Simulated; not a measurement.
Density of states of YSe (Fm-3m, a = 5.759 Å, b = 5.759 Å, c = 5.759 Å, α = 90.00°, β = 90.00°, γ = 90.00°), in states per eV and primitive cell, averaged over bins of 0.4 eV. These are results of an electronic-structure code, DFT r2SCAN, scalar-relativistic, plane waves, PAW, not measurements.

Settings: cutoff 500 eV, Γ-centred mesh 12×12×12 on the computed 2-atom cell, Gaussian smearing of 0.10 eV; no spin polarisation.

The cell is relaxed at this level. The states (both spins) are summed by tetrahedra on a 18×18×18 mesh at the self-consistent density. Energies are bin centres; the table starts no lower than −8 eV and ends at 6 eV, or lower where the solved bands end.

It is a metal at this level.

```csv
E − E_F (eV),total,Y 4d,Se 4p,Y 5s,Se 4s
-7.15,0.28,0.06,0.17,0.04,0.00
-6.75,1.08,0.21,0.70,0.14,0.01
-6.35,1.98,0.31,1.38,0.22,0.02
-5.95,1.24,0.15,0.96,0.08,0.01
-5.55,1.85,0.35,1.41,0.02,0.01
-5.15,4.54,1.10,3.35,0.02,0.01
-4.75,2.40,0.44,1.91,0.01,0.01
-4.35,1.21,0.17,1.02,0.00,0.00
-3.95,0.36,0.04,0.32,0.00,0.00
-3.55,0.05,0.00,0.05,0.00,0.00
-3.15,0.00,0.00,0.00,0.00,0.00
-2.75,0.00,0.00,0.00,0.00,0.00
-2.35,0.00,0.00,0.00,0.00,0.00
-1.95,0.11,0.10,0.00,0.00,0.00
-1.55,0.26,0.23,0.02,0.00,0.00
-1.15,0.40,0.34,0.03,0.00,0.00
-0.75,0.55,0.47,0.05,0.00,0.00
-0.35,0.77,0.66,0.06,0.01,0.00
0.05,1.01,0.84,0.08,0.02,0.01
0.45,1.14,0.94,0.08,0.04,0.01
0.85,1.44,1.19,0.08,0.05,0.02
1.25,1.69,1.37,0.08,0.08,0.04
1.65,2.20,1.79,0.11,0.11,0.06
2.05,2.83,2.30,0.16,0.15,0.08
2.45,3.63,2.87,0.23,0.28,0.09
2.85,3.16,2.38,0.24,0.26,0.10
3.25,3.28,2.10,0.30,0.30,0.18
3.65,1.79,0.81,0.22,0.19,0.11
4.05,1.11,0.40,0.15,0.16,0.03
4.45,0.75,0.23,0.11,0.15,0.02
4.85,0.82,0.22,0.12,0.18,0.01
5.25,1.22,0.31,0.16,0.18,0.01
```

The columns after the total are the main Löwdin projections on the occupied valence shells of the potentials; 1 other is left out. The rest of the total lies in those, in shells that are empty in the free atom, which aren't projected, and between the atoms.

Spin polarisation was left out, and a magnetic state may lie lower.

Cost: 1 run of about 0.48 core-minutes, on Arm Neoverse V2 (shared hosts).